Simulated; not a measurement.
## One structure type (Fm-3m), one member withheld

All numbers below come from DFT, PBEsol, all-electron LAPW, scalar-relativistic.

All cells have space group Fm-3m and are held fixed (conventional cell and sites). Prototypes and MP cells are computed structures that needn't be known or stable phases of these compounds. Gaps are the smallest over the k mesh and a high-symmetry path; Bader charges come from PAW runs of the same cells. Open d or f shells run without spin or U come out metallic where the real compound may not be. Semilocal functionals give too small gaps and can close them; gaps under 0.4 eV may also close off the mesh. Rows with a moment start ferromagnetic; other orders may lie lower, and can open a gap.

Spin–orbit coupling is left out, though it moves levels of the heavy atoms by tenths of an eV or more.

Semilocal functionals without a Hubbard term describe localised f shells poorly; where the shell is localised, the real material differs.

SnSe: a = 6.02 Å, b = 6.02 Å, c = 6.02 Å; Sn 4a (0.000 0.000 0.000), Se 4b (0.500 0.000 0.000); 11×11×11 mesh, smearing 0.05 eV, MP-relaxed cell mp-2693
LaSe: a = 6.05 Å, b = 6.05 Å, c = 6.05 Å; La 4a (0.000 0.000 0.000), Se 4b (0.500 0.000 0.000); 7×7×7 mesh, smearing 0.02 eV, COD 1537354, reported
BiSe: a = 5.99 Å, b = 5.99 Å, c = 5.99 Å; Bi 4a (0.000 0.000 0.000), Se 4b (0.500 0.000 0.000); 8×8×8 mesh, smearing 0.01 eV, COD 9008603, reported
EuSe: a = 6.13 Å, b = 6.13 Å, c = 6.13 Å; Eu 4a (0.000 0.000 0.000), Se 4b (0.500 0.000 0.000); 9×9×9 mesh, smearing 0.03 eV, MP-relaxed cell mp-21009
LuSe: a = 5.58 Å, b = 5.58 Å, c = 5.58 Å; Lu 4a (0.000 0.000 0.000), Se 4b (0.500 0.000 0.000); 9×9×9 mesh, smearing 0.02 eV, COD 1538176, reported
CdSe: a = 5.75 Å, b = 5.75 Å, c = 5.75 Å; Cd 4a (0.000 0.000 0.000), Se 4b (0.500 0.000 0.000); 11×11×11 mesh, smearing 0.05 eV, MP-relaxed cell mp-1055

```csv
compound,P (GPa),gap (eV),cell moment (μB),Bader charges (e)
LaSe,-1.0,none,unpolarised run,"La +1.43, Se -1.43"
BiSe,2.7,none,unpolarised run,"Bi +0.68, Se -0.68"
EuSe,-3.2,none,7.0,"Eu +1.38, Se -1.38"
LuSe,-1.2,none,unpolarised run,"Lu +1.53, Se -1.53"
CdSe,-3.9,none,unpolarised run,"Cd +0.75, Se -0.75"
```

Q: Predict the row of SnSe (its pressure aside) (no spin polarisation).

A: Gap (eV): none, Bader charges (e): Sn +0.84, Se -0.84.

Time and hardware: 12 timed runs behind this (inputs of 2 atoms) took 12 to 33 s of wall time each (median 18 s), on one thread of various AMD EPYC, Arm Neoverse and Intel Xeon processors (where recorded). Launch command of the longest: `dft run input.yaml --threads 1 --pin off --max-ram 3072MiB --backend cpu --events-out ev --progress --plain --runs-dir out`. Some hosts were shared, and the program was a development build.
